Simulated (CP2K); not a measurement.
TaS2: equation of state with PBE

The system is TaS2.

```
CELL_PARAMETERS angstrom
6.61529 0.00000 0.00000
5.77332 3.22968 0.00000
5.77332 1.50509 2.85754
ATOMIC_POSITIONS crystal
Ta 0.16675 0.16675 0.16675
S 0.41845 0.41845 0.41845
S 0.58181 0.58181 0.58181
```

Measurements of this composition are mostly on another form, of space group No. 194.

```yaml
Program: CP2K 2026.2
Task: equation of state
Functional: PBE
Potentials_or_basis: POTENTIAL_UZH Ta GTH-PBE-q13, S GTH-PBE-q6; TZVP-MOLOPT-PBE-GTH basis
Density_cutoff: 6123 eV
k_mesh: 9 × 9 × 9
Occupations: fermi-dirac, width 0.05 eV
Spin: no spin polarisation
```

* Equilibrium volume: 20.45 Å³/atom
* Bulk modulus at fixed shape and positions: 124 GPa
* Pressure derivative of the bulk modulus: 4.2

Energy against volume, from the lowest point:
```
volume (Å³/atom)  energy (meV/atom)
          19.130              37.14
          19.537              17.07
          19.944               4.95
          20.351               0.00
          20.758               1.51
          21.165               8.83
          21.572              21.41
```

All runs of the series together: 11 min on 1 thread of Arm Neoverse V1 (shared host).

Caveat: the cell was scaled at fixed shape and fractional positions, which overstates the stiffness of a crystal with free parameters, most of all of layers and chains; the basis of atomic orbitals isn't converged, which shifts pressures, moduli and gaps. Spin-orbit coupling is left out, which matters for the levels of Ta.
